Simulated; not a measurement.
NbTe₂: strain energy, fitted

NbTe₂, P-3m1, a = 3.684 Å, c = 7.310 Å. The structure is a Materials Project entry; whether it is the stable form wasn't checked. The program: PBE, PAW, 420 eV, Γ-centred 15×15×6 mesh on 3 atoms, Gaussian smearing 0.10 eV; no spin polarisation. Series: equal strain along all axes, cell held, atoms relaxed; x is the strain in per cent. y is the free energy over the unstrained cell, V0 = 28.641 Å³/atom.

| x (%) | y (meV/atom) |
| --- | --- |
| -4.5 | 56.70 |
| -3.0 | ? |
| -1.5 | 5.50 |
| 0.0 | 0.00 |
| 1.5 | 4.76 |
| 3.0 | 17.92 |
| 4.5 | 38.03 |

**Question.** Fit y = c2 x² + c3 x³ to the other rows, turn c2 into a modulus, and predict the missing energy.

**Answer.** Least squares on the rows shown. y = 2.3349 x² − 0.10296 x³. In eV per unit strain² c2 is 23.35; the stiffness is B for this strain (E = 9/2 B V0 ε², shape held): 2 × 23.35 × 160.2 / (9 × 28.641) = 29 GPa. At x = -3.0 the fit asked for gives 23.79 meV/atom. The run gave 23.50 meV/atom, so the fit is 0.29 meV/atom too high, within twice the rms miss on the fitted rows (0.17 meV/atom).

Wall times with 3 atoms in the input, where recorded: PBE single point, 22 s; PBE relaxation (6 runs), 19 to 28 s each. They ran on one thread (processor not recorded). This isn't a like-for-like benchmark. The program was a development build.
